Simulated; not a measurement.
Input and command of a plane-wave DFT calculation:

```yaml
crystal:
  lattice:
    - [7.456694816, 0.0, 0.0]
    - [0.0, 7.456694816, 0.0]
    - [0.0, 0.0, 3.728347408]
  atoms:
    - { symbol: "Y", position: [0.25, 0.25, 0.5] }
    - { symbol: "Y", position: [0.25, 0.75, 0.5] }
    - { symbol: "Y", position: [0.75, 0.25, 0.5] }
    - { symbol: "Y", position: [0.75, 0.75, 0.5] }
    - { symbol: Hg, position: [0.0, 0.5, 0.0] }
    - { symbol: Hg, position: [0.0, 0.0, 0.0] }
    - { symbol: Hg, position: [0.5, 0.5, 0.0] }
    - { symbol: Hg, position: [0.5, 0.0, 0.0] }
    - { symbol: H, position: [0.5, 0.5, 0.5] }
basis:
  ecutwfc: 420
kpoints:
  mp_grid: { grid: [4, 4, 8] }
hamiltonian:
  xc: pbe
scf:
  occupations: { method: gaussian, width: 0.1 }
output:
  forces: true
  stress: true
  eigenvalues: true
relax:
  adjacent_minimum: "off"
  f_tol: 0.025
  max_steps: 70
  cell: { stress_tol: 0.12 }
```

```bash
dft run input.yaml --threads 2 --pin off --max-ram 5120MiB --backend cpu --events-out ev --progress --plain --runs-dir out
```

Processor: Arm Neoverse V1, 2 threads, on a host shared with other jobs.

Q: Estimate time, memory and problem size.

A: About 97 s on 2 threads of Arm Neoverse V1 (shared host), peak memory 0.71 GiB. It solves 75 bands at 30 k points (the mesh reduced by the symmetry that the task leaves, which can be less than the crystal's) with about 4069 plane waves (on the last cell), in 36 SCF iterations over 6 ionic steps.
